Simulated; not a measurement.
**In2Au: equation of state with PBEsol**

The system is In2Au.

```
CELL_PARAMETERS angstrom
0.00000 3.25100 3.25100
3.25100 0.00000 3.25100
3.25100 3.25100 0.00000
ATOMIC_POSITIONS crystal
Au 0.00000 0.00000 0.00000
In 0.75000 0.75000 0.75000
In 0.25000 0.25000 0.25000
```

```
Program             : unnamed code
Task                : equation of state
Functional          : PBEsol
Potentials or basis : built-in PAW
Cutoff              : 420 eV
Density cutoff      : 1680 eV
k mesh              : 7 × 7 × 7
Occupations         : fermi-dirac, width 0.05 eV
Spin                : no spin polarisation
```

```yaml
Equilibrium_volume: 23.43 Å³/atom
Bulk_modulus: 61 GPa
Pressure_derivative_of_the_bulk_modulus: "6.7 (rough: it moves with the points fitted)"
```

Energy against volume, from the lowest point:
```
volume (Å³/atom)  energy (meV/atom)
          21.532              36.66
          21.990              19.97
          22.448               8.79
          22.907               2.40
          23.365               0.00
          23.823               1.06
          24.281               5.32
```

All runs of the series together: 5.3 s on 2 threads of Intel(R) Xeon(R) 6975P-C (Granite Rapids), on a shared host.

Spin-orbit coupling is left out, which matters for the levels of Au. Zero-point motion and thermal expansion aren't in these numbers.
